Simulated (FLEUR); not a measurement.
# ZrSe2 (P-3m1) in FLEUR: further runs

One crystal, ZrSe2, is run at these levels: PBEsol; tasks: band structure, equation of state.

Everything below comes from runs of FLEUR MaX-R8.1 (later development tree). Logs are shortened: lines on timing, memory, paths and dates and some standing lists are left out, and cuts for length are marked.

**Experimental background.**

From “Stress-Tuned Optical Transitions in Layered 1T-MX2 (M= Hf, Zr, Sn; X= S, Se) Crystals”, 2022, arxiv:2210.12074, for a bulk crystal of ZrSe2: band gap 1.2 eV (indirect).

The runs below are set against these values where they give the same quantity.

### 1 The structure

The structure is trigonal, space group P-3m1 (No. 164). The conventional cell has a = 3.798 Å, b = 3.798 Å, c = 6.192 Å, α = 90.00°, β = 90.00°, γ = 120.00°. Zr (site symmetry -3m) has 6 Se at 2.68 Å as nearest neighbours. Se (site symmetry 3m) has 3 Zr at 2.68 Å as nearest neighbours.

### 2 Band structure, PBEsol

inp.xml reads:

```xml
<?xml version="1.0" encoding="UTF-8" standalone="no"?>
<fleurInput fleurInputVersion="0.39">
   <comment>
      ZrSe2                                                                                               
   </comment>
   <calculationSetup>
      <cutoffs Kmax="4.54" Gmax="14.1" GmaxXC="14.1" numbands="0"/>
      <scfLoop itmax="60" minDistance="0.00001" maxIterBroyd="15" imix="Anderson" alpha="0.05" precondParam="0.0" spinf="2.0" sdNocoIR="T"/>
      <coreElectrons ctail="T" frcor="F" kcrel="0" coretail_lmax="0"/>
      <xcFunctional name="PBEs" relativisticCorrections="F"/>
      <magnetism jspins="1"/>
      <soc l_soc="F" theta="0.0" phi="0.0" spav="F"/>
      <expertModes spex="0" secvar="F"/>
      <geometryOptimization l_f="F" forcealpha="1.0" forcemix="BFGS" epsdisp="0.00001" epsforce="0.00001"/>
      <ldaU l_linMix="F" mixParam="0.05" spinf="1.0"/>
   </calculationSetup>
   <cell>
      <bzIntegration valenceElectrons="44.0" mode="hist" fermiSmearingEnergy="0.00183747">
         <kPointListSelection listName="default-1"/>
         <!-- k-points included here -->
         <xi:include xmlns:xi="http://www.w3.org/2001/XInclude" href="kpts.xml"> </xi:include>
      </bzIntegration>
      <!-- symmetry operations included here -->
      <xi:include xmlns:xi="http://www.w3.org/2001/XInclude" href="sym.xml"> </xi:include>
      <bulkLattice scale="1.0">
         <bravaisMatrix>
[... 33 lines left out ...]
         <lo type="SCLO" l="2" n="3" eDeriv="0"/>
         <lo type="SCLO" l="0" n="4" eDeriv="2"/>
         <lo type="SCLO" l="1" n="4" eDeriv="2"/>
         <lo type="SCLO" l="3" n="4" eDeriv="2"/>
      </species>
   </atomSpecies>
   <atomGroups>
      <atomGroup species="Zirconium (Zr)">
         <relPos label="                   1">.0000000000 .0000000000 .0000000000</relPos>
         <force calculate="T" relaxXYZ="TTT"/>
      </atomGroup>
      <atomGroup species="Selenium (Se)">
         <relPos label="                   2">-1.000/3.000 1.000/3.000 -1.000/4.000</relPos>
         <relPos label="                   3">1.000/3.000 -1.000/3.000 1.000/4.000</relPos>
         <force calculate="T" relaxXYZ="TTT"/>
      </atomGroup>
   </atomGroups>
   <output dos="F" band="F" slice="F">
      <checks vchk="F" cdinf="F"/>
      <bandDOS minEnergy="-.5*Htr" maxEnergy="0.5*Htr" sigma="0.015" storeEVData="T"/>
      <vacuumDOS vacdos="F" integ="F" star="F" nstars="0" locx1="0.0" locy1="0.0" locx2="0.0" locy2="0.0" nstm="0" tworkf="0.0"/>
      <unfoldingBand unfoldBand="F" supercellX="1" supercellY="1" supercellZ="1"/>
      <plotting iplot="0" polar="F">
         <plot TwoD="T" vec1="  1.0  0.0  0.0" vec2="  0.0  1.0  0.0" vec3="  0.0  0.0  1.0" zero="  0.0  0.0  0.0" file="plot"/>
      </plotting>
      <chargeDensitySlicing numkpt="0" minEigenval="0.0" maxEigenval="0.0" nnne="0" pallst="F"/>
      <specialOutput eonly="F"/>
      <moessbauerParams electricFieldGradient="T" isomerShift="T" coreHyperfine="T" valenceHyperfine="T"/>
      <magneticCircularDichroism mcd="F" energyLo="-10.0" energyUp="0.0"/>
   </output>
  <!-- We include the file relax.xml here to enable relaxations (see documentation) -->
  <xi:include xmlns:xi="http://www.w3.org/2001/XInclude" href="relax.xml"> <xi:fallback/> </xi:include>
</fleurInput>
```

crystal.txt reads:

```
ZrSe2
&input cartesian=F /
3.7980000000  0.0000000000  0.0000000000
-1.8990000000  3.2891644836  0.0000000000
0.0000000000  0.0000000000  6.1920000000
1.8897261246
1.0 1.0 1.0

3
40 0.0000000000  0.0000000000  0.0000000000
34 0.6666666667  0.3333333333  0.7500000000
34 0.3333333333  0.6666666667  0.2500000000

&kpt div1=8 div2=8 div3=5 gamma=T /
```

inp.xml (bands) reads:

```
<?xml version="1.0" encoding="UTF-8" standalone="no"?>
<fleurInput fleurInputVersion="0.39">
   <comment>
      ZrSe2                                                                                               
   </comment>
   <calculationSetup>
      <cutoffs Kmax="4.54" Gmax="14.1" GmaxXC="14.1" numbands="0"/>
      <scfLoop itmax="60" minDistance="0.00001" maxIterBroyd="15" imix="Anderson" alpha="0.05" precondParam="0.0" spinf="2.0" sdNocoIR="T"/>
      <coreElectrons ctail="T" frcor="F" kcrel="0" coretail_lmax="0"/>
      <xcFunctional name="PBEs" relativisticCorrections="F"/>
      <magnetism jspins="1"/>
      <soc l_soc="F" theta="0.0" phi="0.0" spav="F"/>
      <expertModes spex="0" secvar="F"/>
      <geometryOptimization l_f="F" forcealpha="1.0" forcemix="BFGS" epsdisp="0.00001" epsforce="0.00001"/>
      <ldaU l_linMix="F" mixParam="0.05" spinf="1.0"/>
   </calculationSetup>
   <cell>
      <bzIntegration valenceElectrons="44.0" mode="hist" fermiSmearingEnergy="0.00183747">
         <kPointListSelection listName="path-1"/>
         <!-- k-points included here -->
         <xi:include xmlns:xi="http://www.w3.org/2001/XInclude" href="kpts.xml"> </xi:include>
      </bzIntegration>
      <!-- symmetry operations included here -->
      <xi:include xmlns:xi="http://www.w3.org/2001/XInclude" href="sym.xml"> </xi:include>
      <bulkLattice scale="1.0">
         <bravaisMatrix>
[... 32 lines left out ...]
         <energyParameters s="4" p="4" d="4" f="4"/>
         <lo type="SCLO" l="2" n="3" eDeriv="0"/>
         <lo type="SCLO" l="0" n="4" eDeriv="2"/>
         <lo type="SCLO" l="1" n="4" eDeriv="2"/>
         <lo type="SCLO" l="3" n="4" eDeriv="2"/>
      </species>
   </atomSpecies>
   <atomGroups>
      <atomGroup species="Zirconium (Zr)">
         <relPos label="                   1">.0000000000 .0000000000 .0000000000</relPos>
         <force calculate="T" relaxXYZ="TTT"/>
      </atomGroup>
      <atomGroup species="Selenium (Se)">
         <relPos label="                   2">-1.000/3.000 1.000/3.000 -1.000/4.000</relPos>
         <relPos label="                   3">1.000/3.000 -1.000/3.000 1.000/4.000</relPos>
         <force calculate="T" relaxXYZ="TTT"/>
      </atomGroup>
   </atomGroups>
   <output dos="F" band="T" slice="F">
      <checks vchk="F" cdinf="F"/>
      <bandDOS minEnergy="-.5*Htr" maxEnergy="0.5*Htr" sigma="0.015" storeEVData="T"/>
      <vacuumDOS vacdos="F" integ="F" star="F" nstars="0" locx1="0.0" locy1="0.0" locx2="0.0" locy2="0.0" nstm="0" tworkf="0.0"/>
      <unfoldingBand unfoldBand="F" supercellX="1" supercellY="1" supercellZ="1"/>
      <plotting iplot="0" polar="F">
         <plot TwoD="T" vec1="  1.0  0.0  0.0" vec2="  0.0  1.0  0.0" vec3="  0.0  0.0  1.0" zero="  0.0  0.0  0.0" file="plot"/>
      </plotting>
      <chargeDensitySlicing numkpt="0" minEigenval="0.0" maxEigenval="0.0" nnne="0" pallst="F"/>
      <specialOutput eonly="F"/>
      <moessbauerParams electricFieldGradient="T" isomerShift="T" coreHyperfine="T" valenceHyperfine="T"/>
      <magneticCircularDichroism mcd="F" energyLo="-10.0" energyUp="0.0"/>
   </output>
  <!-- We include the file relax.xml here to enable relaxations (see documentation) -->
  <xi:include xmlns:xi="http://www.w3.org/2001/XInclude" href="relax.xml"> <xi:fallback/> </xi:include>
</fleurInput>
```

Potentials or basis: all-electron, FLAPW.

Started as:

```
$ inpgen -f crystal.txt -profile fastHighL
$ # inp.xml edited to the form shown
$ fleur_MPI
$ fleur_MPI   # second run, on inp.xml (bands)
```

Standard output:

```text
Welcome to FLEUR        (www.flapw.de)
      MaX-Release 8.1          (www.max-centre.eu)

 ========== k-point set info ==========
 Selected k-point list: default-1
 k-point list type: mesh
 8 x 8 x 5
 Number of k points: 40

 ------------Calculation Setup---------------------------
 Number of MPI-tasks      :            1
 Number of PE/node        :            1
 Number of OMP-threads    :            1
 Most efficient MPI parallelization for:
           1           2           4           5           8          10          20          40
 Additional eigenvalue parallelization possible
 Number of basis functions:          946
 Approximate size of matrices (H+S) per k-point:         0.013 GB
 --------------------------------------------------------
 Iteration:     1   Distance:       6.64595237 me/bohr^3
 Iteration:     2   Distance:       6.05865966 me/bohr^3
 Iteration:     3   Distance:       2.91797722 me/bohr^3
 Iteration:     4   Distance:       2.50691991 me/bohr^3
 Iteration:     5   Distance:       1.34710224 me/bohr^3
 Iteration:     6   Distance:       0.84696809 me/bohr^3
 Iteration:     7   Distance:       0.62889381 me/bohr^3
 Iteration:     8   Distance:       0.08245284 me/bohr^3
 Iteration:     9   Distance:       0.06567918 me/bohr^3
 Iteration:    10   Distance:       0.01694351 me/bohr^3
 Iteration:    11   Distance:       0.01042877 me/bohr^3
 Iteration:    12   Distance:       0.00389782 me/bohr^3
 Iteration:    13   Distance:       0.00068253 me/bohr^3
 Iteration:    14   Distance:       0.00066911 me/bohr^3
 Iteration:    15   Distance:       0.00004414 me/bohr^3
 Iteration:    16   Distance:       0.00004004 me/bohr^3
 Iteration:    17   Distance:       0.00002501 me/bohr^3
 Iteration:    18   Distance:       0.00000678 me/bohr^3

 ********************************************************************
 Run finished successfully
 Stop message:
   all done
 ********************************************************************
```

Run time: 3.9 min. Hardware: 1 thread of Intel Xeon Platinum 8259CL at 2.50GHz (Skylake/Cascade Lake), shared host; peak memory 0.1 GiB.

Results:

```yaml
Free_energy: -230059.0027 eV
Band_gap_on_the_k_mesh: 0.36 eV, indirect (least direct gap 1.02 eV)
Band_gap_along_the_path: 0.32 eV, indirect (least direct gap 1.02 eV)
Valence_electrons_inside_the_program's_atomic_spheres: Zr 9.71; Se 13.81 (radii Zr 2.54, Se 2.16 bohr)
```

Levels at the corners of the path, in eV from the valence-band top:
| point | band 18 | band 19 | band 20 | band 21 | band 22 | band 23 | band 24 | band 25 | band 26 | band 27 |
| --- | --- | --- | --- | --- | --- | --- | --- | --- | --- | --- |
| Γ | -2.74 | -2.74 | -0.06 | -0.06 | -0.01 | 1.01 | 1.01 | 1.53 | 4.33 | 4.33 |
| M | -2.97 | -2.70 | -2.51 | -2.16 | -1.38 | 0.52 | 2.49 | 2.82 | 4.81 | 5.07 |
| K | -3.59 | -3.59 | -2.34 | -2.34 | -1.76 | 1.65 | 2.58 | 2.58 | 4.05 | 4.05 |
| Γ | -2.74 | -2.74 | -0.06 | -0.06 | -0.01 | 1.01 | 1.01 | 1.53 | 4.33 | 4.33 |
| A | -2.69 | -2.69 | -2.10 | -0.22 | -0.22 | 0.98 | 0.98 | 1.91 | 4.73 | 4.73 |
| L | -3.63 | -2.69 | -2.54 | -1.06 | -0.99 | 0.32 | 2.48 | 2.81 | 4.49 | 4.87 |
| H | -3.76 | -3.39 | -2.39 | -2.01 | -2.01 | 1.71 | 2.17 | 2.17 | 4.87 | 4.87 |
| A | -2.69 | -2.69 | -2.10 | -0.22 | -0.22 | 0.98 | 0.98 | 1.91 | 4.73 | 4.73 |
| L | -3.63 | -2.69 | -2.54 | -1.06 | -0.99 | 0.32 | 2.48 | 2.81 | 4.49 | 4.87 |
| M | -2.97 | -2.70 | -2.51 | -2.16 | -1.38 | 0.52 | 2.49 | 2.82 | 4.81 | 5.07 |
| K | -3.59 | -3.59 | -2.34 | -2.34 | -1.76 | 1.65 | 2.58 | 2.58 | 4.05 | 4.05 |
| H | -3.76 | -3.39 | -2.39 | -2.01 | -2.01 | 1.71 | 2.17 | 2.17 | 4.87 | 4.87 |

Core levels (eV from the Fermi level):
```csv
atom,levels
1 Zr,"1s1/2 -17800.7, 2s1/2 -2462.0, 2p1/2 -2253.7, 2p3/2 -2168.0, 3s1/2 -399.1, 3p1/2 -321.6, 3p3/2 -308.0, 3d3/2 -171.2, 3d5/2 -168.7"
2 Se,"1s1/2 -12485.1, 2s1/2 -1599.2, 2p1/2 -1434.3, 2p3/2 -1392.6, 3s1/2 -207.0, 3p1/2 -150.6, 3p3/2 -144.8"
3 Se,"1s1/2 -12485.1, 2s1/2 -1599.2, 2p1/2 -1434.3, 2p3/2 -1392.6, 3s1/2 -207.0, 3p1/2 -150.6, 3p3/2 -144.8"
```

Caveat: this functional lacks dispersion, which binds the layers, so the pressure and a relaxed spacing across them are unreliable.

### 3 Equation of state, PBEsol, 24.24 Å³/atom (volume scaled by 0.94)

Changes to inp.xml since step 2:

```diff
@@ -6,3 +6,3 @@
    <calculationSetup>
-      <cutoffs Kmax="4.54" Gmax="14.1" GmaxXC="14.1" numbands="0"/>
+      <cutoffs Kmax="4.69" Gmax="14.5" GmaxXC="14.5" numbands="0"/>
       <scfLoop itmax="60" minDistance="0.00001" maxIterBroyd="15" imix="Anderson" alpha="0.05" precondParam="0.0" spinf="2.0" sdNocoIR="T"/>
@@ -24,3 +24,3 @@
       <xi:include xmlns:xi="http://www.w3.org/2001/XInclude" href="sym.xml"> </xi:include>
-      <bulkLattice scale="1.0">
+      <bulkLattice scale="0.9795861087">
          <bravaisMatrix>
@@ -34,3 +34,3 @@
       <species name="Zirconium (Zr)" element="Zr" atomicNumber="40">
-         <mtSphere radius="2.54" gridPoints="839" logIncrement="0.015"/>
+         <mtSphere radius="2.46" gridPoints="839" logIncrement="0.015"/>
          <atomicCutoffs lmax="10" lnonsphr="8"/>
@@ -50,3 +50,3 @@
       <species name="Selenium (Se)" element="Se" atomicNumber="34">
-         <mtSphere radius="2.16" gridPoints="715" logIncrement="0.017"/>
+         <mtSphere radius="2.09" gridPoints="715" logIncrement="0.017"/>
          <atomicCutoffs lmax="9" lnonsphr="7"/>
```

Potentials or basis: all-electron, FLAPW.

Started as:

```
$ inpgen -f crystal.txt -profile fastHighL
$ # inp.xml edited to the form shown
$ fleur_MPI
```

Run time: 3.7 min. Hardware: 1 thread of Intel Xeon Platinum 8259CL at 2.50GHz (Skylake/Cascade Lake), shared host; peak memory 0.11 GiB.

The run converged. Its results:

| Property | Result |
| --- | --- |
| Free energy | -230058.9615 eV |
| Band gap on the k mesh | 0.28 eV, indirect (least direct gap 1.00 eV) |
| Valence electrons inside the program's atomic spheres | Zr 9.61; Se 13.61 (radii Zr 2.46, Se 2.09 bohr) |

Caveat: an odd mesh through Γ misses points on the zone boundary, where band edges often lie; this functional lacks dispersion, which binds the layers, so the pressure and a relaxed spacing across them are unreliable.

### 4 Equation of state, PBEsol, 24.75 Å³/atom (volume scaled by 0.96)

Changes to inp.xml since step 3:

```diff
@@ -24,3 +24,3 @@
       <xi:include xmlns:xi="http://www.w3.org/2001/XInclude" href="sym.xml"> </xi:include>
-      <bulkLattice scale="0.9795861087">
+      <bulkLattice scale="0.9864848297">
          <bravaisMatrix>
```

Started as:

```
$ inpgen -f crystal.txt -profile fastHighL
$ # inp.xml edited to the form shown
$ fleur_MPI
```

Wall time 4 min (1 thread of Intel Xeon Platinum 8259CL at 2.50GHz (Skylake/Cascade Lake), shared host); peak memory 0.11 GiB.

It converged, with:

```yaml
Free_energy: -230058.9924 eV
Band_gap_on_the_k_mesh: 0.31 eV, indirect (least direct gap 1.01 eV)
Valence_electrons_inside_the_program's_atomic_spheres: Zr 9.58; Se 13.60 (radii Zr 2.46, Se 2.09 bohr)
```

Caveat: an odd mesh through Γ misses points on the zone boundary, where band edges often lie; this functional lacks dispersion, which binds the layers, so the pressure and a relaxed spacing across them are unreliable.

### 5 Equation of state, PBEsol, 25.78 Å³/atom

Changes to inp.xml since step 4:

```diff
@@ -24,3 +24,3 @@
       <xi:include xmlns:xi="http://www.w3.org/2001/XInclude" href="sym.xml"> </xi:include>
-      <bulkLattice scale="0.9864848297">
+      <bulkLattice scale="1.0000000000">
          <bravaisMatrix>
```

Started as:

```
$ inpgen -f crystal.txt -profile fastHighL
$ # inp.xml edited to the form shown
$ fleur_MPI
```

Run time: 4.3 min. Hardware: 1 thread of Intel Xeon Platinum 8259CL at 2.50GHz (Skylake/Cascade Lake), shared host; peak memory 0.11 GiB.

The run converged. Its results:

```
Free energy                                           : -230059.0013 eV
Band gap on the k mesh                                : 0.36 eV, indirect (least direct gap 1.02 eV)
Valence electrons inside the program's atomic spheres : Zr 9.51; Se 13.58 (radii Zr 2.46, Se 2.09 bohr)
```

Caveat: an odd mesh through Γ misses points on the zone boundary, where band edges often lie; this functional lacks dispersion, which binds the layers, so the pressure and a relaxed spacing across them are unreliable.

### 6 Equation of state, PBEsol, 26.82 Å³/atom (volume scaled by 1.04)

Changes to inp.xml since step 5:

```diff
@@ -24,3 +24,3 @@
       <xi:include xmlns:xi="http://www.w3.org/2001/XInclude" href="sym.xml"> </xi:include>
-      <bulkLattice scale="1.0000000000">
+      <bulkLattice scale="1.0131594038">
          <bravaisMatrix>
```

Potentials or basis: all-electron, FLAPW.

Started as:

```
$ inpgen -f crystal.txt -profile fastHighL
$ # inp.xml edited to the form shown
$ fleur_MPI
```

Run time: 4.7 min. Hardware: 1 thread of Intel Xeon Platinum 8259CL at 2.50GHz (Skylake/Cascade Lake), shared host; peak memory 0.12 GiB.

It converged, with:

* Free energy: -230058.9508 eV
* Band gap on the k mesh: 0.40 eV, indirect (least direct gap 1.02 eV)
* Valence electrons inside the program's atomic spheres: Zr 9.46; Se 13.56 (radii Zr 2.46, Se 2.09 bohr)

Caveat: an odd mesh through Γ misses points on the zone boundary, where band edges often lie; this functional lacks dispersion, which binds the layers, so the pressure and a relaxed spacing across them are unreliable.

### 7 Equation of state, PBEsol, 27.33 Å³/atom (volume scaled by 1.06)

Changes to inp.xml since step 6:

```diff
@@ -24,3 +24,3 @@
       <xi:include xmlns:xi="http://www.w3.org/2001/XInclude" href="sym.xml"> </xi:include>
-      <bulkLattice scale="1.0131594038">
+      <bulkLattice scale="1.0196128224">
          <bravaisMatrix>
```

Started as:

```
$ inpgen -f crystal.txt -profile fastHighL
$ # inp.xml edited to the form shown
$ fleur_MPI
```

Wall time 4.9 min (1 thread of Intel Xeon Platinum 8259CL at 2.50GHz (Skylake/Cascade Lake), shared host); peak memory 0.12 GiB.

It converged, with:

```yaml
Free_energy: -230058.9068 eV
Band_gap_on_the_k_mesh: 0.42 eV, indirect (least direct gap 1.02 eV)
Valence_electrons_inside_the_program's_atomic_spheres: Zr 9.44; Se 13.55 (radii Zr 2.46, Se 2.09 bohr)
```

Caveat: an odd mesh through Γ misses points on the zone boundary, where band edges often lie; this functional lacks dispersion, which binds the layers, so the pressure and a relaxed spacing across them are unreliable.

### 8 Equation of state, PBEsol

No new run: the results of the series are fitted here.

What came out:

```yaml
Equilibrium_volume: 25.40 Å³/atom
Bulk_modulus_at_fixed_shape_and_positions: 82 GPa
Pressure_derivative_of_the_bulk_modulus: "4.1 (rough: it moves with the points fitted)"
```

Energy against volume, from the lowest point:
```tsv
volume (Å³/atom)	energy (meV/atom)
24.237	13.26
24.753	2.97
25.784	0.00
26.815	16.85
27.331	31.49
```

Caveat: the cell was scaled at fixed shape and fractional positions, which overstates the stiffness of a crystal with free parameters, most of all of layers and chains; this functional lacks dispersion, which binds the layers, so the pressure and a relaxed spacing across them are unreliable.

(Part 1 of 2 ends here.)
